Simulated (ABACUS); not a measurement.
Crystal: LaC2.

```
CELL_PARAMETERS angstrom
-1.96700 1.96700 3.28600
1.96700 -1.96700 3.28600
1.96700 1.96700 -3.28600
ATOMIC_POSITIONS crystal
La 0.00000 0.00000 0.00000
C 0.59700 0.59700 0.00000
C 0.40300 0.40300 0.00000
```

```yaml
Program: ABACUS 3.10.1
Task: single point
Functional: PBE
Potentials_or_basis: PseudoDojo NC SR 0.4.1 PBE standard
Cutoff: 1510 eV
Density_cutoff: 6041 eV
Basis: plane waves
k_mesh: 10 × 10 × 10
Occupations: fermi-dirac, width 0.05 eV
Spin: no spin polarisation
```

On this cell: pressure 2.1 GPa; largest force 1.256 eV/Å; band gap on the k mesh none (metal or under the smearing width).

The same run follows on a disturbed copy (atoms moved at random, drawn with an rms of 0.05 Å):

```
La C
1.0
    -1.96700    1.96700    3.28600
     1.96700   -1.96700    3.28600
     1.96700    1.96700   -3.28600
La C
1 2
Direct
  0.98861 0.99936 0.99062
  0.58544 0.59941 0.99563
  0.39976 0.39378 0.99598
```

Task: What does the disturbed cell give?

Result: The energy (extrapolated to zero smearing) moves by -1.4 meV/atom; pressure 1.2 GPa; largest force 0.460 eV/Å; band gap on the k mesh none (metal or under the smearing width).

Forces on the atoms (eV/Å):
```
La  -0.019  0.138 -0.100
C   -0.090  0.034  0.449
C    0.109 -0.172 -0.349
```

Stress tensor (GPa, compression positive):
```
 0.95 -0.04  0.21
-0.04  0.92 -0.20
 0.21 -0.20  1.67
```

Caveats: there are fewer bands than atomic start orbitals, so a level may be missed at k points of high symmetry; forces of over 1 eV/Å show positions far from the minimum, so gaps and moduli don't describe the material at rest (some runs).

Time and hardware: of two timed runs behind this (PBE single point; inputs of 3 atoms), the shorter took 1.9 min of wall time and the longer 11 min, on 4 MPI ranks of Intel Xeon Platinum 8488C (Sapphire Rapids). Launch command: `OMP_NUM_THREADS=1 mpirun -np 4 abacus > log`. The hosts were shared with other jobs.
